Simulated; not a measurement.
Input and command of a calculation (plane waves; scalar-relativistic PAW potentials unless the input names others):

```yaml
crystal:
  lattice:
    - [2.9148484333, 0.0, 0.0]
    - [0.0, 2.9148484333, 0.0]
    - [0.0, 0.0, 2.9148484333]
  atoms:
    - { symbol: V, position: [0.5, 0.5, 0.5], spin: 0.64 }
    - { symbol: Ru, position: [0.0, 0.0, 0.0] }
basis:
  ecutwfc: "500 eV"
kpoints:
  mp_grid: { grid: [14, 14, 14] }
hamiltonian:
  xc: pbe
  hubbard: { sites: [{ species: Ru, l: d, u_eff: 6.0 }], double_counting: fll }
scf:
  occupations: { method: gaussian, width: 0.1 }
output:
  forces: true
  eigenvalues: true
  stress: true
magnetization:
  spin_polarized: true
```

```bash
dft run input.yaml --threads 1 --pin off --max-ram 2560MiB --backend cpu --events-out ev --progress --plain --runs-dir out
```

Abridged log:
```
Basis set: ecut = 500 eV, 619 PW (Γ), exchange–correlation on 48×48×48 points (8 copies of the dense FFT grid, shifted against one another)
Bands: 19, of which v1, the nominal top of the filled ones, is band 15 counted from 1 (14 counted from 0)
Symmetry: 48 space group operations
k-points: 120 of 2744
SCF iter   1: F=—  HF=-8786.438486 eV  |F-HF|=—  |Δ(HF+E_count)|=         —  Δρ=6.37e-2 (↑6.37e-2 ↓5.29e-2) dr2=2.98e0  dr2_m=4.87e-2  M=0.433 μB ∫|m|=0.478 μB  β_m=0.30  ethr=3.10e-3  ⟨swp⟩=5.0  Hψ=18174  notcnv=0
SCF iter   2: F=—  HF=-8785.994292 eV  |F-HF|=—  |Δ(HF+E_count)|=   4.44e-1  Δρ=4.24e-2 (↑4.24e-2 ↓3.16e-2) dr2=1.01e0  dr2_m=2.60e-2  M=0.427 μB ∫|m|=0.473 μB  β_m=0.30  ethr=3.10e-3  ⟨swp⟩=2.6  Hψ=8845  notcnv=0  defer=87
SCF iter   3: F=—  HF=-8785.868022 eV  |F-HF|=—  |Δ(HF+E_count)|=   1.26e-1  Δρ=3.18e-2 (↑2.85e-2 ↓3.18e-2) dr2=1.13e0  dr2_m=4.58e-3  M=0.448 μB ∫|m|=0.523 μB  β_m=0.30  ethr=3.10e-3  ⟨swp⟩=2.2  Hψ=7845  notcnv=0  defer=87
SCF iter   4: F=—  HF=-8785.790033 eV  |F-HF|=—  |Δ(HF+E_count)|=   7.80e-2  Δρ=9.46e-3 (↑9.22e-3 ↓9.46e-3) dr2=2.72e-2  dr2_m=4.35e-3  M=0.440 μB ∫|m|=0.504 μB  β_m=0.30  ethr=3.10e-3  ⟨swp⟩=2.0  Hψ=7203  notcnv=0  defer=93
SCF iter   5: F=—  HF=-8785.838424 eV  |F-HF|=—  |Δ(HF+E_count)|=   4.84e-2  Δρ=3.79e-3 (↑3.79e-3 ↓3.71e-3) dr2=5.63e-4  dr2_m=2.77e-3  M=0.429 μB ∫|m|=0.502 μB  β_m=0.30  ethr=9.39e-5  ⟨swp⟩=2.6  Hψ=9206  notcnv=0  defer=83
SCF iter   6: F=—  HF=-8785.860630 eV  |F-HF|=—  |Δ(HF+E_count)|=   2.22e-2  Δρ=3.49e-3 (↑3.49e-3 ↓2.99e-3) dr2=1.28e-3  dr2_m=1.91e-3  M=0.419 μB ∫|m|=0.499 μB  β_m=0.30  ethr=1.94e-6  ⟨swp⟩=2.1  Hψ=7265  notcnv=0  defer=83
SCF iter   7: F=—  HF=-8785.874354 eV  |F-HF|=—  |Δ(HF+E_count)|=   1.37e-2  Δρ=4.65e-3 (↑4.65e-3 ↓3.28e-3) dr2=9.15e-3  dr2_m=1.44e-3  M=0.410 μB ∫|m|=0.494 μB  β_m=0.30  ethr=1.94e-6  ⟨swp⟩=2.0  Hψ=5781  notcnv=0  defer=83
SCF iter   8: F=—  HF=-8785.882863 eV  |F-HF|=—  |Δ(HF+E_count)|=   8.51e-3  Δρ=4.80e-3 (↑4.80e-3 ↓3.19e-3) dr2=1.32e-2  dr2_m=1.09e-3  M=0.401 μB ∫|m|=0.491 μB  β_m=0.30  ethr=1.94e-6  ⟨swp⟩=1.9  Hψ=5805  notcnv=0  defer=83
   ...
SCF iter  22: F=—  HF=-8785.896094 eV  |F-HF|=—  |Δ(HF+E_count)|=   6.25e-7  Δρ=3.06e-5 (↑3.06e-5 ↓2.52e-5) dr2=2.04e-7  dr2_m=1.26e-7  M=0.271 μB ∫|m|=0.446 μB  β_m=0.98  ethr=1.46e-10  ⟨swp⟩=5.0  Hψ=19630  notcnv=0
SCF iter  23: F=—  HF=-8785.896095 eV  |F-HF|=—  |Δ(HF+E_count)|=   7.79e-7  Δρ=2.92e-5 (↑2.92e-5 ↓2.80e-5) dr2=6.39e-8  dr2_m=1.67e-7  M=0.270 μB ∫|m|=0.443 μB  β_m=0.99  ethr=1.46e-10  ⟨swp⟩=2.9  Hψ=18486  notcnv=0
SCF iter  24: F=—  HF=-8785.896095 eV  |F-HF|=—  |Δ(HF+E_count)|=   6.15e-7  Δρ=3.91e-5 (↑3.91e-5 ↓9.99e-6) dr2=3.16e-7  dr2_m=1.28e-7  M=0.269 μB ∫|m|=0.440 μB  β_m=0.08  ethr=1.46e-10  ⟨swp⟩=5.1  Hψ=17657  notcnv=0
SCF iter  25: F=-8785.896096 eV  HF=-8785.896096 eV  |F-HF|=8.63e-8  |Δ(HF+E_count)|=   4.26e-7  Δρ=2.12e-5 (↑2.12e-5 ↓2.12e-5) dr2=5.38e-9  dr2_m=9.59e-8  M=0.267 μB ∫|m|=0.438 μB  β_m=0.28  ethr=1.46e-10  ⟨swp⟩=2.2  Hψ=16967  notcnv=0
SCF iter  26: F=-8785.896097 eV  HF=-8785.896097 eV  |F-HF|=6.61e-8  |Δ(HF+E_count)|=   1.53e-6  Δρ=1.64e-5 (↑1.64e-5 ↓1.56e-5) dr2=2.83e-9  dr2_m=5.63e-8  M=0.263 μB ∫|m|=0.430 μB  β_m=0.52  ethr=1.86e-11  ⟨swp⟩=2.2  Hψ=18692  notcnv=0
SCF iter  27: F=-8785.896099 eV  HF=-8785.896099 eV  |F-HF|=3.08e-8  |Δ(HF+E_count)|=   1.56e-6  Δρ=1.03e-5 (↑1.03e-5 ↓8.70e-6) dr2=2.31e-9  dr2_m=1.95e-8  M=0.256 μB ∫|m|=0.416 μB  β_m=0.91  ethr=9.75e-12  ⟨swp⟩=1.9  Hψ=19578  notcnv=0
SCF iter  28: F=-8785.896099 eV  HF=-8785.896099 eV  |F-HF|=1.96e-9  |Δ(HF+E_count)|=   5.33e-7  Δρ=3.67e-6 (↑3.67e-6 ↓2.68e-6) dr2=1.84e-9  dr2_m=1.95e-9  M=0.250 μB ∫|m|=0.405 μB  β_m=0.96  ethr=7.95e-12  ⟨swp⟩=1.7  Hψ=19190  notcnv=0
SCF iter  29: F=-8785.896099 eV  HF=-8785.896099 eV  |F-HF|=1.56e-10  |Δ(HF+E_count)|=   2.89e-8  Δρ=7.15e-7 (↑7.15e-7 ↓6.54e-7) dr2=2.61e-11  dr2_m=9.38e-11  M=0.249 μB ∫|m|=0.402 μB  ethr=6.33e-12  ⟨swp⟩=1.3  Hψ=17568  notcnv=0
SCF 1 converged in 29 iterations: F = -8785.896099 eV  dr2 = 2.61e-11
SCF converged after 29 iterations
Magnetization: 0.2488 μB (14.6244 up, 14.3756 down)
Absolute magnetization: 0.4024 μB (∫|ρ↑−ρ↓|, with the PAW one-centre terms)
Spin contamination: 0.0108 ħ² per cell (⟨S²⟩ above its minimum at these occupations)
Per-site moments (μB) at R_I (Å): [(0.28356010, 1.04128727), (-0.07088144, 1.04128727)]
Free energy (F): -8785.896099 eV
Harris-Foulkes:  -8785.896099 eV  (|F-HF|=1.56e-10)
Internal energy: -8785.882426 eV  (E = F + TS)
E sigma→0 (E₀):  -8785.889263 eV
Entropy (-TS):   -0.013673 eV (-6.837 meV/atom)
Fermi energy:    22.499563 eV
--- Forces (eV/Å), atoms counted from 1 ---
  atom   1  V      0.00000000     0.00000000     0.00000000
  atom   2  Ru     0.00000000     0.00000000     0.00000000
--- Stress (GPa, compression-positive) ---
       29.817254       0.000000       0.000000
        0.000000      29.817254       0.000000
        0.000000       0.000000      29.817254
  P = ⅓ Tr σ = 29.8173 GPa (298.173 kbar)
Occupation matrices written to <dir>
```

Apart from outputs and empty bands, the input differs from a reference run on usual settings in basis.ecutwfc: 420 → "500 eV"; hamiltonian.hubbard: not typed → {"sites": [{"species": "Ru", "l": "d", "u_eff": 6.0}], "double_counting": "fll"}. The reference, at the same geometry (not necessarily relaxed), gave pressure 27.95 GPa, largest force 0.000 eV/Å, no gap on the mesh. This run converged in 29 SCF iterations (reference: 13) with an energy at zero smearing 2.7 eV/atom above the reference's (the Hamiltonian itself differs), pressure 29.82 GPa, largest force 0.000 eV/Å, no gap on the mesh.

Time: 33 s on 1 thread of Arm Neoverse V1, with other jobs on the host, peak memory 0.45 GiB.